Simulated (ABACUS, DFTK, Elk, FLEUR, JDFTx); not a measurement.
## Fitting the PBEsol energy curve of AgCl

```xyz
2
Lattice="0.0000 2.7350 2.7350 2.7350 0.0000 2.7350 2.7350 2.7350 0.0000" Properties=species:S:1:pos:R:3 pbc="T T T"
Ag    0.0000    0.0000    0.0000
Cl    2.7350    2.7350    2.7350
```

The cell was scaled at fixed shape and fractions and run with JDFTx, PseudoDojo-SR-PBEsol-0.4.1-standard with smoothed tails, cutoff 1116 eV; PBEsol, k mesh 8 × 8 × 8 on the cell of 2 atoms, fermi-dirac occupations of 0.05 eV, no spin polarisation, no spin-orbit coupling. Energies are those that the program minimises, any entropy of the smearing included.

| V (Å³/atom) | energy over the lowest row (meV/atom) |
| --- | --- |
| 19.2309 | 9.099 |
| 19.6401 | 2.796 |
| 20.0492 | 0.000 |
| 20.4584 | 0.286 |
| 20.8676 | 3.281 |
| 21.2768 | ? |
| 21.6859 | 16.162 |

Q: Fit the third-order Birch-Murnaghan form, give V0, B0 and B′, and predict the energy left open.

A: With y = (V0/V)^(2/3), E = E0 + (9 V0 B0/16) [(y - 1)³ B′ + (y - 1)² (6 - 4y)]. Least squares through the rows shown give V0 = 20.2117 Å³/atom, E0 = -0.235 meV, B0 = 56.62 GPa (1 eV/Å³ = 160.218 GPa) and B′ = 5.28, with a largest miss of 0.002 meV. At V = 21.2768 the form with these constants gives 8.672 meV; the run gave 8.664 meV an atom. Other set-ups at this level, from all their volumes (Å³/atom, GPa): ABACUS, PseudoDojo NC SR 0.4.1 PBEsol standard, plane waves: V0 20.210, B0 56.66; DFTK, PseudoDojo SR PBEsol 0.4.1 standard (PBEsol): V0 20.211, B0 56.66; Elk, all-electron APW+lo, large basis: V0 20.208, B0 56.63; FLEUR, all-electron, FLAPW: V0 20.216, B0 56.58. Measured volume: 21.36 Å³/atom at 299.15 K (a printed reference work), so the fit lies -5.4 % from it. The runs are for a static lattice.

Wall time of the runs with 2 atoms in the input, where recorded: PBEsol equation of state in Elk, 3.3 min on 2 threads of Arm Neoverse V2. The hosts were shared with other jobs.
